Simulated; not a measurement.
**S2O5F2: Quadrupolar parameters**

The cell is a COD entry, ions relaxed with PBE at fixed cell.

Space group P-42_1c (No. 114); a = 7.5214, c = 9.2610 Å.

```
site  Wyckoff  site symmetry       x       y       z
   S       8e              1  0.6750  0.0790  0.1367
  O9       4d            2..  0.5000  0.0000  0.2215
 O13       8e              1  0.7090  0.9773  0.0102
 O21       8e              1  0.7990  0.1120  0.2492
   F       8e              1  0.5950  0.2614  0.0879
```

One atom of each set is listed.

All values are calculated (DFT, PBE, plane waves and PAW, scalar-relativistic, 420 eV cutoff, Γ-centred 3×3×3 k-points, Fermi–Dirac smearing 0.02 eV), not measured.

V_zz is the principal component of the electric field gradient with the largest magnitude, η = (V_xx − V_yy)/V_zz and C_Q = eQV_zz/h.

³³S: I = 3/2, Q = -69.40 mb; 17O: I = 5/2, Q = -25.58 mb. Nuclear quadrupole moments: year-2017 set (Pyykkö).

Question: Which values are expected at the nuclei?

Answer: 

```json
{"site": "S", "atoms": "8", "first shell": "3 O at 1.42–1.64 Å, 1 F at 1.56 Å", "V_xx, V_yy, V_zz (10²¹ V/m²)": "3.28, 6.70, -9.97", "η": "0.34", "C_Q (MHz)": "16.7"}
{"site": "O9", "atoms": "4", "first shell": "2 S at 1.64 Å, angle 123°", "V_xx, V_yy, V_zz (10²¹ V/m²)": "-2.51, -14.75, 17.25", "η": "0.71", "C_Q (MHz)": "-10.7"}
{"site": "O13", "atoms": "8", "first shell": "1 S at 1.42 Å", "V_xx, V_yy, V_zz (10²¹ V/m²)": "-5.31, -6.75, 12.06", "η": "0.12", "C_Q (MHz)": "-7.46"}
{"site": "O21", "atoms": "8", "first shell": "1 S at 1.42 Å", "V_xx, V_yy, V_zz (10²¹ V/m²)": "-4.97, -7.02, 11.99", "η": "0.17", "C_Q (MHz)": "-7.42"}
{"site": "F", "atoms": "8", "first shell": "1 S at 1.56 Å", "V_xx, V_yy, V_zz (10²¹ V/m²)": "-11.30, -13.57, 24.9", "η": "0.09", "C_Q (MHz)": "–"}
```

At O13, O21 and F V_zz points along its bond to S (within 2°) in each case. At O9 V_zz runs parallel to the line that joins its two neighbours (within 2°).

F has no stable isotope with a ground-state quadrupole moment in the table, so no C_Q is given.

The relaxation (7 steps) took 3.2 min of wall time (3.2 min of CPU time) and 1.1 GiB at its peak, on 1 thread of Intel Xeon Platinum 8488C (Sapphire Rapids) (x86_64; 44 cores open to the job, memory cap 3.0 GiB, no GPU), a shared host with a load of 0.5 a core.
